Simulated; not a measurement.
# SrGaGeH: input and output

The input, for the program (plane waves, PAW):

```yaml
crystal:
  lattice:
    - [2.147526, 3.719622, 0.0]
    - [-2.147526, 3.719622, 0.0]
    - [0.0, 0.0, 5.073682]
  atoms:
    - { symbol: H, position: [0.6667, 0.6666, 0.9067] }
    - { symbol: Ge, position: [0.3333, 0.3334, 0.4352] }
    - { symbol: Sr, position: [0.0, 0.0, 0.0] }
    - { symbol: Ga, position: [0.6667, 0.6666, 0.5567] }
  symmetry: { tolerance: 0.0003 }
kpoints:
  mp_grid: { grid: [7, 7, 5], shift: [0, 0, 0] }
  band_path:
    path:
      - [0.0, 0.0, 0.0]
      - [0.49999995, 0.50000002, 0.0]
      - [0.3333333, 0.66666674, 0.0]
      - [0.0, 0.0, 0.0]
      - [0.0, 0.0, 0.5]
      - [0.49999995, 0.50000002, 0.5]
      - [0.3333333, 0.66666674, 0.5]
      - [0.0, 0.0, 0.5]
      - [0.49999995, 0.50000002, 0.5]
      - [0.49999995, 0.50000002, 0.0]
      - [0.3333333, 0.66666674, 0.5]
    npoints: 6
magnetization:
  spin_polarized: false
scf:
  occupations: { method: cold, width: 0.0501 }
  lower_state_search: "off"
  max_iter: 200
hamiltonian:
  pseudopotentials: { kind: paw }
  xc: pbe
basis:
  ecutwfc: 420
  fft_grid_basis: typed
output:
  forces: true
  stress: true
  eigenvalues: true
  bader: true
  populations: true
  elf: true
  write_potential: true
  volumetric_format: npy
  dos:
    e_range: [-12, 8]
    de: 0.05
    projected: { site_lists: { Ga: [Ga], Ge: [Ge], H: [H], Sr: [Sr] } }
checkpoint:
  read: saved_state
```

The run starts from an earlier solution of this cell. 

Excerpt of what it printed:

```
Warning: the atoms were moved onto the symmetric positions of the space group found under crystal.symmetry.tolerance 3.0e-4 (fractional; no operation is sought that the atoms, as they stand in a round, miss by more than twice it, and no atom is moved by as much as it), and the run uses the moved positions.
Pseudopotentials: kind: paw
Pseudopotential: H, paw, valence charge 1, recommended cutoff 420 eV (normal), H.paw
Pseudopotential: Ge, paw, valence charge 14, recommended cutoff 420 eV (normal), Ge.paw
Pseudopotential: Sr, paw, valence charge 10, recommended cutoff 420 eV (normal), Sr.paw
Pseudopotential: Ga, paw, valence charge 13, recommended cutoff 420 eV (normal), Ga.paw
Functional definition: PBE
  exchange = pbe_x(kappa = kappa, mu = beta*pi^2/3)
  correlation = pbe_c(beta = beta)
Crystal: 4 atoms, lattice volume = 81.057 Å³
Basis set: ecut = 420 eV, 1583 PW (Γ), exchange–correlation on 60×60×72 points (8 copies of the dense FFT grid, shifted against one another)
Bands: 23, of which v1, the nominal top of the filled ones, is band 19 counted from 1 (18 counted from 0)
Symmetry: 6 space group operations
Space group: P3m1 (ITA 156), of the structure as read, at distance tolerance 1.3e-3 Å
k-points: 32 of 245 (time reversal used)
Initial density: read from a saved state, or passed on in memory by an earlier SCF of this step, an earlier step, the calling program or the single point that the run made first
Functional: x = pbe(κ = 0.804, μ = 0.2195), c = pbe(β = 0.0667)
SCF iter   1: F=—  Δρ=7.30e-4  dr2=6.33e-4
SCF iter   2: F=—  S|Δr|=    0.00e0  Δρ=3.89e-4  dr2=1.49e-4
SCF iter   3: F=—  S|Δr|=    0.00e0  Δρ=9.87e-5  dr2=7.20e-6
SCF iter   4: F=—  S|Δr|=    0.00e0  Δρ=4.46e-5  dr2=1.50e-6
SCF iter   5: F=—  S|Δr|=    0.00e0  Δρ=1.23e-5  dr2=1.62e-7
SCF iter   6: F=-11640.0088 eV  S|Δr|=    0.00e0  Δρ=4.56e-6  dr2=1.71e-8
Free energy (F): -11640.0088 eV
Harris-Foulkes:  -11640.0088 eV  (|F-HF|=1.30e-8)
Internal energy: -11640.0088 eV  (E = F + TS)
E sigma→0 (E₀):  -11640.0088 eV
Fermi energy:    8.3323 eV
--- Per-component energies (eV) ---
  E_band       = -297.1512
  E_kinetic    = 484.7673
  E_local      = -5398.9662  (includes V_loc(G=0)·N_el)
  E_nonlocal   = 1044.4943
  E_hartree    = 2316.2038
  E_xc         = -327.0565
  E_vxc        = -296.4198  (∫ρ·V_xc dr)
  E_paw        = -6702.5884  (= ΣΔE_a)
  E_vpaw       = -763.4404  (= ΣTr[D̂ρ^β])
  E_aug_tail   = -0.0009  (compensation charges beyond the density's cutoff)
  E_ewald      = -3056.8621
  E_smearing   = 0.0000  (= −TS)
--- Forces (eV/Å), atoms counted from 1 ---
  atom   1  H      0.0000     0.0000    -0.0370
  atom   2  Ge     0.0000     0.0000     0.0128
  atom   3  Sr     0.0000     0.0000    -0.0113
  atom   4  Ga     0.0000     0.0000     0.0356
--- Stress (GPa, compression-positive) ---
       -1.5326       0.0000       0.0000
        0.0000      -1.5326       0.0000
        0.0000       0.0000      -1.2222
  P = ⅓ Tr σ = -1.4292 GPa (-14.292 kbar)
--- Löwdin populations: 4 sites ---
  site symbol       q [e]
     0      H      1.3116
     1     Ge     14.7296
     2     Sr      8.2633
     3     Ga     13.4503
  spilling = 0.0065 (of n_electrons = 38.0000)
--- Bader charges: 4 sites ---
  site symbol  charge [e]  shift [e]
     0      H     -0.5873     0.0006
     1     Ge     -0.9674     0.0004
     2     Sr      1.3834     0.0000
     3     Ga      0.1713     0.0002
```

Origin: a database entry at a rescaled volume.

Time and hardware: the run behind this (4 atoms in its input) took 50 s of wall time on one thread (processor not recorded). The program was a development build.
